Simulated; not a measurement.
Molecular dynamics on a 2×2×2 supercell (24 atoms) of HgF2 (Fm-3m), relaxed with r2SCAN+rVV10. Forces come from PBEsol in a plane-wave code: a Langevin thermostat at fixed volume, 2200 K, steps of 1.5 fs. Classical nuclei, no spin polarisation; a few dozen steps show the first response, not equilibrium.

```yaml
crystal:
  lattice:
    - [0.0, 5.5201906163, 5.5201906163]
    - [5.5201906163, 0.0, 5.5201906163]
    - [5.5201906163, 5.5201906163, 0.0]
  atoms:
    - { symbol: Hg, position: [0.0, 0.0, 0.0] }
    - { symbol: F, position: [0.125, 0.125, 0.125] }
    - { symbol: F, position: [0.375, 0.375, 0.375] }
    - { symbol: Hg, position: [0.0, 0.0, 0.5] }
    - { symbol: F, position: [0.125, 0.125, 0.625] }
    - { symbol: F, position: [0.375, 0.375, 0.875] }
    - { symbol: Hg, position: [0.0, 0.5, 0.0] }
    - { symbol: F, position: [0.125, 0.625, 0.125] }
    - { symbol: F, position: [0.375, 0.875, 0.375] }
    - { symbol: Hg, position: [0.0, 0.5, 0.5] }
    - { symbol: F, position: [0.125, 0.625, 0.625] }
    - { symbol: F, position: [0.375, 0.875, 0.875] }
    - { symbol: Hg, position: [0.5, 0.0, 0.0] }
    - { symbol: F, position: [0.625, 0.125, 0.125] }
    - { symbol: F, position: [0.875, 0.375, 0.375] }
    - { symbol: Hg, position: [0.5, 0.0, 0.5] }
    - { symbol: F, position: [0.625, 0.125, 0.625] }
    - { symbol: F, position: [0.875, 0.375, 0.875] }
    - { symbol: Hg, position: [0.5, 0.5, 0.0] }
    - { symbol: F, position: [0.625, 0.625, 0.125] }
    - { symbol: F, position: [0.875, 0.875, 0.375] }
    - { symbol: Hg, position: [0.5, 0.5, 0.5] }
    - { symbol: F, position: [0.625, 0.625, 0.625] }
    - { symbol: F, position: [0.875, 0.875, 0.875] }
kpoints:
  mp_grid: { grid: [2, 2, 2] }
hamiltonian:
  xc: pbesol
scf:
  occupations: { method: fermi_dirac, width: 0.19 }
md:
  ensemble: nvt_langevin
  temperature: 2200
  timestep: 1.5
  n_steps: 20
  initial_velocities: maxwell_boltzmann
  seed: 3127
```

Command: `dft run input.yaml --threads 4 --pin off --max-ram 3686MiB --backend cpu --events-out ev --progress --plain --runs-dir out`. Wall time 2.8 min on 4 threads of Arm Neoverse V1, with other jobs on the host, load about 0.9 per core; peak host memory 1.6 GiB.

Q: How do temperature and energy develop?

A: The temperature starts at 2108 K, is lowest at step 18 (1427 K, 27 fs) and ends at 1456 K. The thermostat hasn't had time to restore it. The atoms start on their lattice sites with kinetic energy alone, so much of it first passes into potential energy. By the last step the atoms have moved 0.28 Å in the root mean square, the drift of the whole cell taken out, 0.59 Å at most.
```csv
step,t (fs),T (K),free energy F from step 0 (meV/atom),kinetic energy (meV/atom),largest force (eV/Å)
0,0,2108,0.0,272.5,0.00
1,1.5,2175,0.6,281.1,0.13
2,3,2104,2.3,272.0,0.26
3,4.5,2070,5.1,267.6,0.39
4,6,2273,9.1,293.8,0.56
5,7.5,2320,14.2,299.9,0.75
6,9,2041,20.4,263.8,0.96
7,10.5,1925,27.4,248.8,1.18
8,12,1907,35.2,246.5,1.41
9,13.5,1891,43.7,244.5,1.65
10,15,1818,52.7,235.0,1.89
11,16.5,1781,61.7,230.2,2.15
12,18,1753,70.6,226.5,2.38
13,19.5,1825,79.5,235.9,2.58
14,21,1684,88.0,217.7,2.73
15,22.5,1665,95.5,215.2,2.87
16,24,1542,102.0,199.4,2.98
17,25.5,1442,107.3,186.4,3.05
18,27,1427,111.4,184.4,3.05
19,28.5,1518,114.3,196.2,3.00
20,30,1456,116.6,188.2,2.88
```

Positions (Å) and forces (eV/Å) at step 20:
```
Hg   0.054   0.020  -0.112    -0.054  -0.935   0.262
F    1.452   1.119   1.523    -0.264   0.609  -0.154
F    3.905   4.393   4.029     0.823  -1.443   1.325
Hg   2.549   2.789   0.004     1.118   0.224   1.441
F    3.840   4.127   1.529     0.574   0.734  -0.470
F    7.006   6.840   4.284    -0.129   0.155   0.296
Hg   2.804  -0.026   2.795     0.270  -0.546   0.146
F    4.022   1.467   3.869     0.616   0.307   0.763
F    6.751   4.433   6.846    -0.602  -0.369   0.217
Hg   5.613   2.735   2.626    -1.073   0.219   0.413
F    6.795   3.996   4.266    -0.232   0.502  -0.896
F   10.108   6.962   6.543    -0.925   0.454   0.794
Hg   0.059   2.627   2.930     1.402   1.795  -1.542
F    1.240   4.234   4.154     0.376  -0.432  -0.128
F    3.917   7.359   7.018     0.249  -1.409  -1.082
Hg   2.856   5.636   2.770    -1.986   1.129  -1.752
F    4.346   6.926   4.008    -1.287  -0.768   1.198
F    7.026   9.518   7.074    -0.166   0.676  -0.467
Hg   2.919   2.769   5.512    -0.872  -0.620  -0.509
F    3.989   3.893   7.012     0.874   0.718   0.306
F    6.876   7.010   9.783     0.225  -0.516  -0.780
Hg   5.377   5.385   5.339     0.694   0.504   1.416
F    7.002   7.010   6.987     0.767  -0.875  -0.179
F    9.656   9.667   9.887    -0.397  -0.111  -0.621
```
